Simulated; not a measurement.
# CrB (Cmcm): band structure with PBEsol

Aim: the band structure of CrB with PBEsol.

Everything below comes from runs of the program. Logs are shortened: lines on timing, memory, paths and dates and some standing lists are left out, and cuts for length are marked.

## (1) The structure

The structure is orthorhombic, space group Cmcm (No. 63). Conventional cell: a = 2.969 Å, b = 7.858 Å, c = 2.932 Å, α = 90.00°, β = 90.00°, γ = 90.00°. Cr (site symmetry m2m) is surrounded by 7 B at 2.18 to 2.28 Å. B (site symmetry m2m) has 2 B at 1.79 Å as nearest neighbours.

## (2) Band structure, PBEsol, collinear spin, ferromagnetic start

input.yaml

```yaml
crystal:
  lattice:
    - [1.4845, -3.929, 0.0]
    - [1.4845, 3.929, 0.0]
    - [0.0, 0.0, 2.932]
  atoms:
    - { symbol: Cr, position: [0.1445, 0.8555, 0.25], spin: 3.0 }
    - { symbol: Cr, position: [0.8555, 0.1445, 0.75], spin: 3.0 }
    - { symbol: B, position: [0.435, 0.565, 0.25] }
    - { symbol: B, position: [0.565, 0.435, 0.75] }
hamiltonian:
  xc: pbesol
  pseudopotentials: { kind: paw }
magnetization:
  spin_polarized: true
kpoints:
  mp_grid: { grid: [10, 10, 9] }
  band_path:
    path:
      - [[0.0, 0.0, 0.0], [0.2856891624, 0.2856891624, 0.0], [0.0, 0.5, 0.0], [0.0, 0.5, 0.5], [0.2856891624, 0.2856891624, 0.5], [0.0, 0.0, 0.5], [0.0, 0.0, 0.0], [-0.5, 0.5, 0.0], [-0.2856891624, 0.7143108376, 0.0], [-0.2856891624, 0.7143108376, 0.5], [-0.5, 0.5, 0.5], [-0.5, 0.5, 0.0]]
      - [[0.0, 0.0, 0.5], [-0.5, 0.5, 0.5]]
    npoints: 14
scf:
  occupations: { method: fermi_dirac, width: 0.05 }
  n_extra_bands: 10
output:
  forces: true
  stress: true
  eigenvalues: true
  fatbands: true
```

Potentials or basis: built-in PAW.

Command:

```console
$ dft run input.yaml --threads 2 --pin off --max-ram 5632MiB --backend cpu --events-out ev --progress --plain --runs-dir out
```

The log of the run:

```text
Warning: RAYON_NUM_THREADS=2 ignored (pool sized by the plan → 2); use --threads N
scf.n_extra_bands = 10 over 17 filled bands (N_el = 34.0): the run solves 27 bands
Engine: dft, x86_64-unknown-linux-gnu
Pseudopotentials: kind: paw
Pseudopotential: Cr, paw, valence charge 14, recommended cutoff 420 eV (normal), Cr.paw
Pseudopotential: B, paw, valence charge 3, recommended cutoff 420 eV (normal), B.paw
Functional definition: PBEsol
  exchange = pbesol_x
  correlation = pbesol_c
Crystal: 4 atoms, lattice volume = 34.202 Å³
Basis set: ecut = 420 eV, 637 PW (Γ), exchange–correlation on 60×60×40 points (8 copies of the dense FFT grid, shifted against one another)
Bands: 27, of which v1, the nominal top of the filled ones, is band 17 counted from 1 (16 counted from 0)
Symmetry: 8 space group operations
Space group: Cmcm (ITA 63), of the structure as read, at distance tolerance 3.2e-5 Å
Magnetic group: BNS 63.457 (UNI 555), of the structure as read, at distance tolerance 3.2e-5 Å
k-points: 155 of 900
Non-local potential: Cr, projectors of the file, l = 0: 3, l = 1: 2, l = 2: 3, l = 3: 1
Non-local potential: B, projectors of the file, l = 0: 2, l = 1: 2, l = 2: 1
PAW form: soft (Blöchl's): semilocal exchange-correlation on the pseudo side does not see the compensation charge
PAW frozen core: Cr, regenerated for the run's functional, and the local potential with it (the file was generated under x = pbe(κ = 0.804, μ = 0.2195149727645171), c = pbe(β = 0.06672455060314922))
PAW frozen core: B, regenerated for the run's functional, and the local potential with it (the file was generated under x = pbe(κ = 0.804, μ = 0.2195149727645171), c = pbe(β = 0.06672455060314922))
PAW one-centre angular grid: Cr, 590 points (default); XC on 64 Gauss nodes
PAW one-centre angular grid: B, 110 points (default); XC on 64 Gauss nodes
Initial density: superposition of atomic densities (chi_scale 0.1, normalization cell)
Starting moments: Σ|m| = 6 μB on 2 of 4 sites
Initial wavefunctions: pseudopotential atomic-orbital guess
Functional: x = pbesol(κ = 0.804, μ = 0.12345679012345678), c = pbesol(β = 0.046)
SCF iter   1: F=—  HF=-7017.382788 eV  |F-HF|=—  |Δ(HF+E_count)|=         —  Δρ=3.14e-1 (↑3.14e-1 ↓9.03e-2)  dr2=3.30e1  dr2_m=1.02e1  M=0.487 μB ∫|m|=0.572 μB  β_m=0.30  ethr=3.10e-3  ⟨swp⟩=4.9  Hψ=30233  notcnv=0  defer=8
Mixer restart at iter 1: flushing history
preconditioner: auto → Kerker (q_TF=auto, 2.726 Å⁻¹)  [metal: Δε(μ)=0.004 eV  Ē_g=10.265 eV  σ=0.050 eV  W_gap=0.02  n_scr=12 (ndim 8)  ℏωp=26.9 eV  f_vac=0.000  D(μ)=1.95/eV (n_scr^D=26)]
spin=Collinear: Kerker preconditioning applied to the charge; magnetization (m = ρ↑ − ρ↓) channel mixes plain (no charge-response kernel on spin).
SCF iter   2: F=—  HF=-7009.289567 eV  |F-HF|=—  |Δ(HF+E_count)|=    8.09e0  Δρ=1.85e-1 (↑1.85e-1 ↓7.80e-2)  dr2=9.32e0  dr2_m=4.74e0  M=0.556 μB ∫|m|=0.637 μB  β_m=0.50  ethr=3.10e-3  ⟨swp⟩=3.0  Hψ=20300  notcnv=0  defer=778
SCF iter   3: F=—  HF=-7005.669866 eV  |F-HF|=—  |Δ(HF+E_count)|=    3.62e0  Δρ=4.70e-2 (↑3.44e-2 ↓4.70e-2)  dr2=1.45e-1  dr2_m=4.50e-1  M=0.371 μB ∫|m|=0.432 μB  β_m=0.72  ethr=3.10e-3  ⟨swp⟩=3.3  Hψ=18112  notcnv=0  defer=745
SCF iter   4: F=—  HF=-7005.978911 eV  |F-HF|=—  |Δ(HF+E_count)|=   3.09e-1  Δρ=1.03e-2 (↑4.27e-3 ↓1.03e-2)  dr2=3.57e-2  dr2_m=1.35e-2  M=0.073 μB ∫|m|=0.101 μB  β_m=0.86  ethr=4.26e-4  ⟨swp⟩=2.7  Hψ=18458  notcnv=0  defer=720
SCF iter   5: F=—  HF=-7005.968551 eV  |F-HF|=—  |Δ(HF+E_count)|=   1.04e-2  Δρ=1.98e-3 (↑1.15e-3 ↓1.98e-3)  dr2=3.50e-3  dr2_m=7.16e-5  M=0.009 μB ∫|m|=0.013 μB  β_m=0.88  ethr=1.05e-4  ⟨swp⟩=2.0  Hψ=13459  notcnv=0  defer=720
SCF iter   6: F=—  HF=-7005.968865 eV  |F-HF|=—  |Δ(HF+E_count)|=   3.14e-4  Δρ=2.29e-3 (↑2.29e-3 ↓2.06e-3)  dr2=5.37e-3  dr2_m=5.70e-6  M=0.002 μB ∫|m|=0.004 μB  β_m=0.94  ethr=1.03e-5  ⟨swp⟩=2.0  Hψ=16017  notcnv=0  defer=720
SCF iter   7: F=—  HF=-7005.969058 eV  |F-HF|=—  |Δ(HF+E_count)|=   1.93e-4  Δρ=1.17e-3 (↑1.17e-3 ↓5.84e-4)  dr2=8.81e-4  dr2_m=3.45e-5  M=0.004 μB ∫|m|=0.005 μB  β_m=0.97  ethr=1.03e-5  ⟨swp⟩=2.1  Hψ=11324  notcnv=0  defer=720
SCF iter   8: F=—  HF=-7005.969092 eV  |F-HF|=—  |Δ(HF+E_count)|=   3.43e-5  Δρ=3.81e-4 (↑3.81e-4 ↓1.27e-4)  dr2=2.70e-5  dr2_m=1.81e-5  M=0.003 μB ∫|m|=0.003 μB  β_m=0.98  ethr=2.59e-6  ⟨swp⟩=2.4  Hψ=11223  notcnv=0  defer=722
SCF iter   9: F=—  HF=-7005.969093 eV  |F-HF|=—  |Δ(HF+E_count)|=   5.86e-7  Δρ=5.04e-5 (↑5.04e-5 ↓1.62e-5)  dr2=6.69e-7  dr2_m=2.71e-7  M=0.000 μB ∫|m|=0.000 μB  β_m=0.99  ethr=7.93e-8  ⟨swp⟩=2.2  Hψ=11164  notcnv=0  defer=722
SCF iter  10: F=—  HF=-7005.969093 eV  |F-HF|=—  |Δ(HF+E_count)|=   4.36e-8  Δρ=2.84e-6 (↑2.84e-6 ↓1.81e-6)  dr2=3.88e-9  dr2_m=3.93e-10  M=0.000 μB ∫|m|=0.000 μB  β_m=0.92  ethr=1.97e-9  ⟨swp⟩=2.4  Hψ=11938  notcnv=0  defer=722
SCF iter  11: F=—  HF=-7005.969093 eV  |F-HF|=—  |Δ(HF+E_count)|=   1.77e-9  Δρ=4.77e-7 (↑3.73e-7 ↓4.77e-7)  dr2=2.71e-10  dr2_m=2.41e-11  M=0.000 μB ∫|m|=0.000 μB  β_m=0.96  ethr=1.14e-11  ⟨swp⟩=2.0  Hψ=13273  notcnv=0  defer=722
SCF iter  12: F=-7005.969093 eV  HF=-7005.969093 eV  |F-HF|=3.91e-11  |Δ(HF+E_count)|=  3.55e-11  Δρ=1.92e-7 (↑1.35e-7 ↓1.92e-7)  dr2=4.81e-11  dr2_m=4.08e-13  M=0.000 μB ∫|m|=0.000 μB  ethr=1.00e-12  ⟨swp⟩=6.2  Hψ=29843  notcnv=0
SCF 1 converged in 12 iterations: F = -7005.969093 eV  dr2 = 4.81e-11
WARN: the starting moments were not kept: the SCF closed with an absolute magnetisation of 2.2e-6 μB, where they sum to 6 μB in size (2 sites). That is at most 0.1 of that sum. Measured as dr2_m measures the in/out step, that magnetisation stands 2.0e-12 eV from none, at or under the dr2_threshold of 1.0e-7 eV: it is no larger than a step whose dr2_m would equal this threshold. The system may hold no moment; this SCF shows only that its start led to no more than that. To try another start: raise the starting moments (crystal.atoms[].spin, magnetization.per_species, magnetization.initial_magnetization, or on a non-collinear deck that types none of these the spinor_matrix: blocks that start its atoms; where the total moment is fixed, keep their sum and leave initial_magnetization as it is; typed ones take the place of any that the run laid by itself, positive ones on a crystal's lanthanoids without a Hubbard term where scf.initial_density.shell_occupations: [] is typed) or, if the notice of its spin-set hold's release reads "site moments contracting" or "site moments show no strong build", lengthen the hold (scf.mixing.spin_hold: { on: { confirm: 4 } }). Each may lead to a state that holds a moment. A second SCF, from the converged charge density, with the starting moments and any scf.initial_density.shell_occupations laid on it anew, would have followed, and was not run: the deck does not ask for one (magnetization.retry_lost_moments is false, the default). To let it run, set magnetization.retry_lost_moments: true and run the deck again, where that key's refused combinations let it; where memory then withholds it, that run's warning says so.
NSCF: frozen V_eff on 170 k-points
SCF converged after 12 iterations
Magnetization: 0.0000 μB (17.0000 up, 17.0000 down)
Absolute magnetization: 0.0000 μB (∫|ρ↑−ρ↓|, with the PAW one-centre terms)
Spin contamination: 0.0000 ħ² per cell (⟨S²⟩ above its minimum at these occupations)
Per-site moments (μB) at R_I (Å): [(8.578544592456429e-7, 0.8983753853271025), (8.578544593174244e-7, 0.8983753853271025), (-1.1137632872134528e-7, 0.737060278771392), (-1.1137632870681608e-7, 0.737060278771392)]
Free energy (F): -7005.969093 eV
Harris-Foulkes:  -7005.969093 eV  (|F-HF|=3.91e-11)
Internal energy: -7005.945924 eV  (E = F + TS)
E sigma→0 (E₀):  -7005.957508 eV
Entropy (-TS):   -0.023169 eV (-5.792 meV/atom)
Fermi energy:    17.622121 eV
--- Per-component energies (eV) ---
  E_band       = -284.416570
  E_kinetic    = 787.346701
  E_local      = -2673.527511  (includes V_loc(G=0)·N_el)
  E_nonlocal   = 181.007208
  E_hartree    = 1168.989576
  E_xc         = -344.607909
  E_vxc        = -435.876565  (∫ρ·V_xc dr)
  E_paw        = -2484.203237  (= ΣΔE_a)
  E_vpaw       = -481.345983  (= ΣTr[D̂ρ^β])
  E_aug_tail   = 0.000735  (compensation charges beyond the density's cutoff)
  E_ewald      = -3641.300909
  E_core_change = 0.349421  (= ΣΔE_core)
  E_smearing   = -0.023169  (= −TS)
  E_closure    = 0.000000  (closes the sum)
  Σ components = -7005.969093   (vs F -7005.969093, Δ=0.00e0)
--- Forces (eV/Å), atoms counted from 1 ---
  atom   1  Cr    -0.00000000     0.03792516    -0.00000000
  atom   2  Cr     0.00000000    -0.03792516     0.00000000
  atom   3  B     -0.00000000     0.00724870    -0.00000000
  atom   4  B      0.00000000    -0.00724870     0.00000000
  max |Σ_I F_I| component: 5.55e-17 eV/Å
--- Stress (GPa, compression-positive) ---
      -16.384920       0.000000       0.000000
        0.000000     -12.683726      -0.000000
        0.000000      -0.000000     -13.535002
  P = ⅓ Tr σ = -14.2012 GPa (-142.012 kbar)
--- Band table (eV; the first three rows and the last of 310) ---
  k-point 0 ↑: bands = ["-54.1300", "-54.0221", "-25.7579", "-25.5957", "-25.5920", "-25.4803", "-25.3866", "-25.3560", "4.4645", "10.5970", "13.7260", "14.0552", "14.2826", "14.4892", "15.8494", "16.8355", "17.3579", "17.4700", "17.9650", "18.2163", "18.7693", "21.5322", "22.3974", "23.2638", "26.1751", "26.4720", "27.7807"]
  k-point 1 ↑: bands = ["-54.1254", "-54.0240", "-25.7451", "-25.6064", "-25.5870", "-25.4820", "-25.4085", "-25.3657", "4.6500", "10.7502", "13.1794", "13.8364", "14.1973", "14.9279", "15.7010", "16.4808", "17.5037", "17.5141", "18.0180", "18.2133", "18.8682", "21.4986", "22.4548", "23.7555", "25.9385", "26.6784", "27.9070"]
  k-point 2 ↑: bands = ["-54.1126", "-54.0298", "-25.7093", "-25.6311", "-25.5730", "-25.4873", "-25.4648", "-25.3943", "5.1930", "11.0522", "11.9267", "14.0304", "14.1232", "15.1709", "15.2827", "15.7201", "17.7133", "17.8776", "18.1503", "18.2437", "19.1181", "21.2907", "22.6560", "24.7765", "25.1955", "27.4015", "28.0513"]
  k-point 154 ↓: bands = ["-54.0681", "-54.0610", "-25.7877", "-25.7785", "-25.5385", "-25.5066", "-25.3872", "-25.3817", "7.6724", "8.8252", "11.9446", "13.0305", "15.0321", "15.1792", "15.3910", "15.9146", "16.7130", "17.2697", "17.8485", "18.1398", "18.9226", "19.1280", "23.8830", "24.7032", "27.7632", "27.8649", "29.3180"]
```

It took 15 s on 2 threads of AMD EPYC 7R43 (Zen 3), shared host; peak memory 0.56 GiB.

Results:

```yaml
Free_energy: -7005.9691 eV
Pressure: -14.2 GPa
Largest_force: 0.038 eV/Å
Band_gap_on_the_k_mesh: none (metal or under the smearing width)
Net_moment: 0.00 μB per cell
Absolute_moment: 0.00 μB per cell
```

Forces on the atoms (eV/Å):
```
Cr   0.000  0.038  0.000
Cr   0.000 -0.038  0.000
B    0.000  0.007  0.000
B    0.000 -0.007  0.000
```

Levels at the corners of the path, in eV from the Fermi level:
Spin up:
```tsv
point	band 14	band 15	band 16	band 17	band 18	band 19	band 20	band 21
Γ	-3.13	-1.77	-0.79	-0.26	-0.15	0.34	0.59	1.15
X	-2.85	-1.59	-1.44	-0.74	-0.43	0.73	0.94	1.05
S	-3.00	-1.99	-1.47	-0.31	-0.15	0.71	0.83	1.02
R	-4.09	-2.38	-2.38	0.88	0.88	1.07	1.07	3.07
A	-3.74	-2.35	-2.35	0.70	0.70	0.95	0.95	2.78
Z	-3.46	-2.74	-2.74	0.84	0.84	1.07	1.07	2.31
Γ	-3.13	-1.77	-0.79	-0.26	-0.15	0.34	0.59	1.15
Y	-3.12	-2.12	-0.62	-0.21	0.41	0.74	0.87	1.28
X1	-2.85	-1.59	-1.44	-0.74	-0.43	0.73	0.94	1.05
A1	-3.74	-2.35	-2.35	0.70	0.70	0.95	0.95	2.78
T	-2.54	-1.98	-1.98	-0.65	-0.65	0.40	0.40	1.35
Y	-3.12	-2.12	-0.62	-0.21	0.41	0.74	0.87	1.28
Z	-3.46	-2.74	-2.74	0.84	0.84	1.07	1.07	2.31
T	-2.54	-1.98	-1.98	-0.65	-0.65	0.40	0.40	1.35
```
Spin down:
| point | band 14 | band 15 | band 16 | band 17 | band 18 | band 19 | band 20 | band 21 |
| --- | --- | --- | --- | --- | --- | --- | --- | --- |
| Γ | -3.13 | -1.77 | -0.79 | -0.26 | -0.15 | 0.34 | 0.59 | 1.15 |
| X | -2.85 | -1.59 | -1.44 | -0.74 | -0.43 | 0.73 | 0.94 | 1.05 |
| S | -3.00 | -1.99 | -1.47 | -0.31 | -0.15 | 0.71 | 0.83 | 1.02 |
| R | -4.09 | -2.38 | -2.38 | 0.88 | 0.88 | 1.07 | 1.07 | 3.07 |
| A | -3.74 | -2.35 | -2.35 | 0.70 | 0.70 | 0.95 | 0.95 | 2.78 |
| Z | -3.46 | -2.74 | -2.74 | 0.84 | 0.84 | 1.07 | 1.07 | 2.31 |
| Γ | -3.13 | -1.77 | -0.79 | -0.26 | -0.15 | 0.34 | 0.59 | 1.15 |
| Y | -3.12 | -2.12 | -0.62 | -0.21 | 0.41 | 0.74 | 0.87 | 1.28 |
| X1 | -2.85 | -1.59 | -1.44 | -0.74 | -0.43 | 0.73 | 0.94 | 1.05 |
| A1 | -3.74 | -2.35 | -2.35 | 0.70 | 0.70 | 0.95 | 0.95 | 2.78 |
| T | -2.54 | -1.98 | -1.98 | -0.65 | -0.65 | 0.40 | 0.40 | 1.35 |
| Y | -3.12 | -2.12 | -0.62 | -0.21 | 0.41 | 0.74 | 0.87 | 1.28 |
| Z | -3.46 | -2.74 | -2.74 | 0.84 | 0.84 | 1.07 | 1.07 | 2.31 |
| T | -2.54 | -1.98 | -1.98 | -0.65 | -0.65 | 0.40 | 0.40 | 1.35 |

Caveat: the starting moments collapsed, and a magnetic state may lie lower; the PAW data sets come from PBE, with cores solved anew for the run's functional, which leaves a small shift of forces and pressure; the starting moments weren't kept.
